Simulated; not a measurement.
**MgGeP2: the effect of functional**

The system is MgGeP2.

```xyz
8
Lattice="-2.8796 2.8796 5.3120 2.8796 -2.8796 5.3120 2.8796 2.8796 -5.3120" Properties=species:S:1:pos:R:3 pbc="T T T"
Ge    0.0000    2.8796    2.6560
Ge    0.0000    0.0000    0.0000
P    -1.4398    1.6151    3.9840
P     4.3195    1.2645   -1.3280
P     1.2645    1.4398    1.3280
P     1.6151    1.4398    6.6400
Mg    2.8796    0.0000    2.6560
Mg    0.0000    0.0000    5.3120
```

The cell comes from a database or a generator and needn't be the stable form of this composition.

Alike in all runs:

- Program: an electronic-structure code
- Task: band structure
- Potentials or basis: built-in PAW
- Cutoff: 420 eV (not typed: the program's choice for these potentials)
- k mesh: 5 × 5 × 5
- Occupations: fermi-dirac, width 0.05 eV
- Spin: no spin polarisation

```tsv
functional	gap on the mesh (eV)	pressure (GPa)	largest force (eV/Å)
LDA	1.33	-1.9	0.02
PBE	1.48	1.8	0.16
PBEsol	1.35	-0.2	0.03
RPBE	?	?	?
revPBE	1.55	3.1	0.16
BLYP	1.63	4.5	0.40
```

Task: What does the run with functional RPBE give?

Result: gap on the mesh 1.58 eV; pressure 3.5 GPa; largest force 0.18 eV/Å.

Caveats: the PAW data sets come from PBE, with cores solved anew for the run's functional, which leaves a small shift of forces and pressure (some runs).

Wall times with 8 atoms in the input: RPBE band structure, 6.5 s; PBE band structure, 6.6 s; PBEsol band structure, 6.8 s; BLYP band structure, 6.8 s; revPBE band structure, 12 s; LDA band structure, 12 s. They ran on 4 threads of Intel Xeon Platinum 8559C (Emerald Rapids). The times give a sense of scale, and aren't a controlled comparison. The hosts were shared with other jobs. The program was a development build.
